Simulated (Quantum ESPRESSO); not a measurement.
Write the native input for Quantum ESPRESSO 7.5 that does the following.

```yaml
Task: single point
Functional: PBE
Potentials_or_basis: SSSP 1.3 efficiency PBE
Cutoff: 748 eV
Density_cutoff: 5987 eV
k_mesh: 8 × 10 × 10
Occupations: fermi-dirac, width 0.05 eV
Spin: no spin polarisation
Mixing_beta: 0.5
Most_SCF_iterations: 120
SCF_threshold: 6e-10 Ry
```

The system is MgF2.

```xyz
3
Lattice="3.2449 0.0000 0.0000 0.0000 1.4154 3.4956 0.0000 -1.4154 3.4956" Properties=species:S:1:pos:R:3 pbc="T T T"
Mg    1.6709    0.0499    6.8711
F     1.6084    0.0089    4.8796
F    -0.0188   -0.0146    3.0442
```

The cell comes from a database or a generator and needn't be the stable form of this composition.

The cell isn't the ideal one: atoms moved at random, drawn with an rms of 0.05 Å.

One way to write it, as run:

pw.in

```
&CONTROL
  calculation = 'scf'
  prefix = 'pwscf'
  outdir = './tmp'
  pseudo_dir = './pseudo'
  tprnfor = .true.
  tstress = .true.
  disk_io = 'nowf'
/
&SYSTEM
  ibrav = 0
  nat = 3
  ntyp = 2
  ecutwfc = 55
  ecutrho = 440
  nbnd = 14
  occupations = 'smearing'
  smearing = 'fd'
  degauss = 0.00367493
/
&ELECTRONS
  conv_thr = 6d-10
  electron_maxstep = 120
  mixing_beta = 0.5
/
ATOMIC_SPECIES
Mg    24.3050 Mg.pbe-n-kjpaw_psl.0.3.0.UPF
F     18.9984 f_pbe_v1.4.uspp.F.UPF
CELL_PARAMETERS angstrom
   3.2448550000    0.0000000000    0.0000000000
   0.0000000000    1.4153585000    3.4956320000
   0.0000000000   -1.4153585000    3.4956320000
ATOMIC_POSITIONS crystal
Mg     0.5149490000    1.0004450000    0.9651830000
F      0.4956690000    0.7010940000    0.6948190000
F     -0.0057850000    0.4302830000    0.4405670000
K_POINTS automatic
8 10 10 0 0 0
```

Potentials or basis: SSSP 1.3 efficiency PBE.

The run is started by

```sh
$ OMP_NUM_THREADS=1 pw.x -in pw.in > pw.out
```

It gave:

- Pressure: 0.0 GPa
- Largest force: 0.228 eV/Å
- Band gap on the k mesh: 5.59 eV, indirect (least direct gap 6.12 eV)

It took 110 s on 1 thread of Arm Neoverse V2 (shared host), peak memory 0.19 GiB.
